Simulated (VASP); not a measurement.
# Ta2C (P-3m1) in VASP: notebook

One crystal, Ta2C, is run at these levels: PBE; tasks: single point.

All numbers are computed with VASP 6.6.1; they aren't measurements. Logs are shortened: lines on timing, memory, paths and dates and some standing lists are left out, and cuts for length are marked.

### Step 1. The crystal as given

Symmetry: P-3m1, No. 164, trigonal system. Conventional cell: a = 3.106 Å, b = 3.106 Å, c = 4.946 Å, α = 90.00°, β = 90.00°, γ = 120.00°. Around Ta (site symmetry 3m) lie 3 C at 2.18 Å. C (site symmetry -3m) has 6 Ta at 2.18 Å as nearest neighbours.

### Step 2. Single point, PBE

INCAR reads:

```
ADDGRID = F ; ALGO = Normal
EDIFF = 1E-6 ; ENCUT = 400
GGA = PE ; ISIF = 2
ISMEAR = 0 ; LASPH = F
LCHARG = F ; LREAL = F
LWAVE = F ; NELM = 100
PREC = Accurate ; SIGMA = 0.15
```

KPOINTS reads:

```
k-points
0
Gamma
  6 6 3
```

POSCAR reads:

```
Ta2C
1.0
    3.1059000000      0.0000000000      0.0000000000
   -1.5529500000      2.6897883016      0.0000000000
    0.0000000000      0.0000000000      4.9464000000
Ta C
2 1
Direct
    0.6659420000      0.3523270000      0.7516750000
    0.3368170000      0.6397360000      0.2413060000
    0.0096560000      0.0175360000      0.0013920000
```

Potentials or basis: VASP PAW PBE potentials, release 64 (Ta_pv, C).

Launch:

```bash
$ cat potpaw_PBE.64/Ta_pv/POTCAR potpaw_PBE.64/C/POTCAR > POTCAR
$ mpirun -np 1 vasp_std > vasp.out
```

OUTCAR:

```text
EDIFF = 1E-6
   ENCUT = 400
   GGA = PE
   ISIF = 2
   ISMEAR = 0
   LASPH = F
   LREAL = F
   NELM = 100
   PREC = Accurate

 Found     56 irreducible k-points:

 Following reciprocal coordinates:
            Coordinates               Weight
  0.000000  0.000000  0.000000      1.000000
  0.166667  0.000000  0.000000      2.000000
  0.000000  0.166667  0.000000      2.000000
 -0.166667  0.166667  0.000000      2.000000
  0.333333  0.000000  0.000000      2.000000
  0.000000  0.333333  0.000000      2.000000
   k-points           NKPTS =     56   k-points in BZ     NKDIM =     56   number of bands    NBANDS=     17
   number of dos      NEDOS =    301   number of ions     NIONS =      3
   total plane-waves  NPLWV =  12800
   dimension x,y,z NGX =    20 NGY =   20 NGZ =   32
   dimension x,y,z NGXF=    40 NGYF=   40 NGZF=   64
   ions per type =               2   1
   NGX,Y,Z   is equivalent  to a cutoff of  10.71, 10.71, 10.76 a.u.
   NGXF,Y,Z  is equivalent  to a cutoff of  21.41, 21.41, 21.51 a.u.
 SYSTEM =  unknown system
   PREC   = accura    normal or accurate (medium, high low for compatibility)
   ISTART =      0    job   : 0-new  1-cont  2-samecut
   ICHARG =      2    charge: 1-file 2-atom 10-const
   ISPIN  =      1    spin polarized calculation?
   LNONCOLLINEAR =      F non collinear calculations
   LSORBIT =      F    spin-orbit coupling
   LASPH  =      F    aspherical Exc in radial PAW
   ENCUT  =  400.0 eV  29.40 Ry    5.42 a.u.   5.06  5.06  8.07*2*pi/ulx,y,z
   NELM   =    100;   NELMIN=  2; NELMDL= -5     # of ELM steps
   EDIFF  = 0.1E-05   stopping-criterion for ELM
   LREAL  =      F    real-space projection
   EDIFFG = 0.1E-04   stopping-criterion for IOM
   NSW    =      0    number of steps for IOM
   IBRION =     -1    ionic relax: 0-MD 1-quasi-New 2-CG
   NFREE  =      0    steps in history (QN), initial steepest desc. (CG)
   ISIF   =      2    stress and relaxation
   ISYM   =      2    0-nonsym 1-usesym 2-fastsym
   POTIM  = 0.5000    time-step for ionic-motion
   TEBEG  =    0.0;   TEEND  =   0.0 temperature during run
   PSTRESS=    0.0 pullay stress
   NELECT =      26.0000    total number of electrons
   NUPDOWN=      -1.0000    fix difference up-down
   EMIN   =  10.00;   EMAX   =-10.00  energy-range for DOS
   EFERMI =   0.00;   METHOD = LEGACY
   ISMEAR =     0;   SIGMA  =   0.15  broadening in eV -4-tet -1-fermi 0-gaus
   EFERMI_NEDOS =   21; number of points for ismear=-14 and -15
   IALGO  =     38    algorithm
   IMIX   =      4    mixing-type and parameters
     AMIX     =   0.40;   BMIX     =  1.00
     AMIX_MAG =   1.60;   BMIX_MAG =  1.00
  volume/ion in A,a.u.               =      13.77        92.95
  Fermi-wavevector in a.u.,A,eV,Ry     =   1.402817  2.650940 26.774843  1.967895
  Thomas-Fermi vector in A             =   2.525541
   LORBIT       =      0    0 simple, 1 ext, 2 COOP (PROOUT), +10 PAW based schemes
   GGA     = PE    functional components
   LHFCALC =     F    Hartree Fock is set to
   AEXX    =    0.0000 exact exchange contribution
   IVDW    =     0    specifies the selected vdW correction
   LEPSILON=     F    determine dielectric tensor
   LRPA    =     F    only Hartree local field effects (RPA)
 non-spin polarized calculation
 Gauss-broadening in eV      SIGMA  =   0.15
  energy-cutoff  :      400.00
  volume of cell :       41.32
 maximum number of plane-waves:       762
   NGX = 11   NGY = 11   NGZ = 17

 number of electron      26.0000000 magnetization

 Free energy of the ion-electron system (eV)
  ---------------------------------------------------
  ext. energy  EPLUGINS =         0.00000000
  ---------------------------------------------------
  free energy    TOTEN  =       -34.49436744 eV

  energy without entropy =      -34.48450476  energy(sigma->0) =      -34.48943610

 E-fermi :   6.4373     XC(G=0): -12.7453

 val. band max:        6.4371097750   @ k =   0.0000   0.5000   0.0000
 cond. band min:       6.4706855846   @ k =   0.5000  -0.1667  -0.3333
 fundamental gap:      0.0335758095
 Fermi energy:         6.4372928405

 k-point     1 :       0.0000    0.0000    0.0000
  band No.  band energies     occupation
      1     -28.3220      2.00000
      2     -27.6465      2.00000
      3     -27.6040      2.00000
      4     -27.5410      2.00000
      5     -27.4899      2.00000
      6     -27.4177      2.00000
[... 9 lines left out ...]
     16       8.0269      0.00000
     17       8.7089      0.00000

 k-point     2 :       0.1667    0.0000    0.0000
  band No.  band energies     occupation
      1     -28.2533      2.00000
      2     -27.7832      2.00000
      3     -27.6773      2.00000
      4     -27.6624      2.00000
      5     -27.5295      2.00000
      6     -27.4462      2.00000
[... 9 lines left out ...]
     16       7.9938      0.00000
     17       9.5313      0.00000

 k-point     3 :       0.0000    0.1667    0.0000
  band No.  band energies     occupation
      1     -28.2596      2.00000
      2     -27.7767      2.00000
      3     -27.6901      2.00000
      4     -27.6734      2.00000
      5     -27.5138      2.00000
      6     -27.4388      2.00000
[... 9 lines left out ...]
     16       7.9778      0.00000
     17       9.5206      0.00000

 k-point     4 :      -0.1667    0.1667    0.0000
  band No.  band energies     occupation
      1     -28.2472      2.00000
      2     -27.7924      2.00000
      3     -27.6685      2.00000
      4     -27.6450      2.00000
      5     -27.5423      2.00000
      6     -27.4546      2.00000
[... 9 lines left out ...]
     16       7.8251      0.00000
     17       9.8504      0.00000

 k-point     5 :       0.3333    0.0000    0.0000
  band No.  band energies     occupation
      1     -28.1316      2.00000
      2     -28.0595      2.00000
      3     -27.9156      2.00000
      4     -27.7733      2.00000
      5     -27.5776      2.00000
      6     -27.5299      2.00000
[... 9 lines left out ...]
     16       9.8355      0.00000
     17      10.4907      0.00000

 k-point     6 :       0.0000    0.3333    0.0000
  band No.  band energies     occupation
      1     -28.1490      2.00000
      2     -28.0728      2.00000
      3     -27.9259      2.00000
      4     -27.7802      2.00000
      5     -27.5621      2.00000
      6     -27.4990      2.00000
[... 9 lines left out ...]
     16       9.8790      0.00000
     17      10.5010      0.00000

 [... further k-points ...]

------------------------ aborting loop because EDIFF is reached ----------------------------------------

  FORCE on cell =-STRESS in cart. coord.  units (eV):
  Direction    XX          YY          ZZ          XY          YZ          ZX
  --------------------------------------------------------------------------------------
  -------------------------------------------------------------------------------------
  Total        1.4883175      2.4517400      2.2296316      0.1430499      1.5532977     -0.6563038
  in kB       57.7047252     95.0583317     86.4467940      5.5463007     60.2241203    -25.4460686
  external PRESSURE =      79.7366170 kB  Pullay stress =       0.0000000 kB

 VOLUME and BASIS-vectors are now :
 -----------------------------------------------------------------------------
  energy-cutoff  :      400.00
  volume of cell :       41.32
      direct lattice vectors                 reciprocal lattice vectors
     3.105900000  0.000000000  0.000000000     0.321967868  0.185888235  0.000000000
    -1.552950000  2.689788302  0.000000000     0.000000000  0.371776470  0.000000000
     0.000000000  0.000000000  4.946400000     0.000000000  0.000000000  0.202167233

 POSITION                                       TOTAL-FORCE (eV/Angst)
 -----------------------------------------------------------------------------------
      1.52120      0.94769      3.71809         0.454443     -0.088797     -1.380523
      0.05264      1.72075      1.19360        -0.534453      1.455486      1.993904
      0.00276      0.04717      0.00689         0.080011     -1.366689     -0.613381
 -----------------------------------------------------------------------------------
    total drift:                               -0.000013      0.000000     -0.000247

  FREE ENERGIE OF THE ION-ELECTRON SYSTEM (eV)
  ---------------------------------------------------
  free  energy   TOTEN  =       -34.4943674444 eV

  energy  without entropy=      -34.4845047611  energy(sigma->0) =      -34.48943610
```

It took 24 s on 1 thread of AMD EPYC 7R43 (Zen 3), shared host; peak memory 0.11 GiB.

These settings aren't checked as converged: the numbers below hold their error.

Results:

```yaml
Free_energy: -34.4944 eV
Largest_force: 2.526 eV/Å
Band_gap_on_the_k_mesh: none (metal or under the smearing width)
```

Caveat: the k mesh is coarse (spacing up to 0.42 Å⁻¹), so the values aren't converged; the cutoff is under 1.25 times the usual one of these potentials, so pressure, stress and relaxed cells hold a basis-set (Pulay) error.

### Step 3. Single point, PBE

INCAR reads:

```
ADDGRID = F ; ALGO = Normal
EDIFF = 1E-4 ; ENCUT = 400
GGA = PE ; ISIF = 2
ISMEAR = 0 ; LASPH = T
LCHARG = F ; LREAL = Auto
LWAVE = F ; NELM = 100
PREC = Normal ; SIGMA = 0.15
```

KPOINTS is that of step 2.

POSCAR reads:

```
Ta2C
1.0
    3.1059000000      0.0000000000      0.0000000000
   -1.5529500000      2.6897883016      0.0000000000
    0.0000000000      0.0000000000      4.9464000000
Ta C
2 1
Direct
    0.6666666667      0.3333333333      0.7479900000
    0.3333333333      0.6666666667      0.2520100000
    0.0000000000      0.0000000000      0.0000000000
```

Potentials or basis: VASP PAW PBE potentials, release 64 (Ta_pv, C).

Launch:

```bash
$ cat potpaw_PBE.64/Ta_pv/POTCAR potpaw_PBE.64/C/POTCAR > POTCAR
$ mpirun -np 1 vasp_std > vasp.out
```

It took 8.8 s on 1 thread of AMD EPYC 7R43 (Zen 3), shared host; peak memory 0.08 GiB.

The run converged, but some of its settings lie outside the range that counts as converged, so its numbers aren't taken as properties of the crystal.

Results:

* Free energy: -34.6801 eV
* Largest force: 0.464 eV/Å
* Band gap on the k mesh: none (metal or under the smearing width)

Caveat: the k mesh is coarse (spacing up to 0.42 Å⁻¹), so the values aren't converged; the cutoff is under 1.25 times the usual one of these potentials, so pressure, stress and relaxed cells hold a basis-set (Pulay) error.

### Step 4. Single point, PBE

INCAR is that of step 3.

KPOINTS is that of step 3.

POSCAR reads:

```
Ta2C
1.0
    3.1059000000      0.0000000000      0.0000000000
   -1.5529500000      2.6897883016      0.0000000000
    0.0000000000      0.0000000000      4.9464000000
Ta C
2 1
Direct
    0.6659420000      0.3523270000      0.7516750000
    0.3368170000      0.6397360000      0.2413060000
    0.0096560000      0.0175360000      0.0013920000
```

Launch:

```bash
$ cat potpaw_PBE.64/Ta_pv/POTCAR potpaw_PBE.64/C/POTCAR > POTCAR
$ mpirun -np 1 vasp_std > vasp.out
```

Wall time 24 s (1 thread of AMD EPYC 7R43 (Zen 3), shared host); peak memory 0.09 GiB.

The run converged, but some of its settings lie outside the range that counts as converged, so its numbers aren't taken as properties of the crystal.

What came out:

- Free energy: -34.4947 eV
- Largest force: 2.524 eV/Å
- Band gap on the k mesh: none (metal or under the smearing width)

Caveat: the k mesh is coarse (spacing up to 0.42 Å⁻¹), so the values aren't converged; the cutoff is under 1.25 times the usual one of these potentials, so pressure, stress and relaxed cells hold a basis-set (Pulay) error.
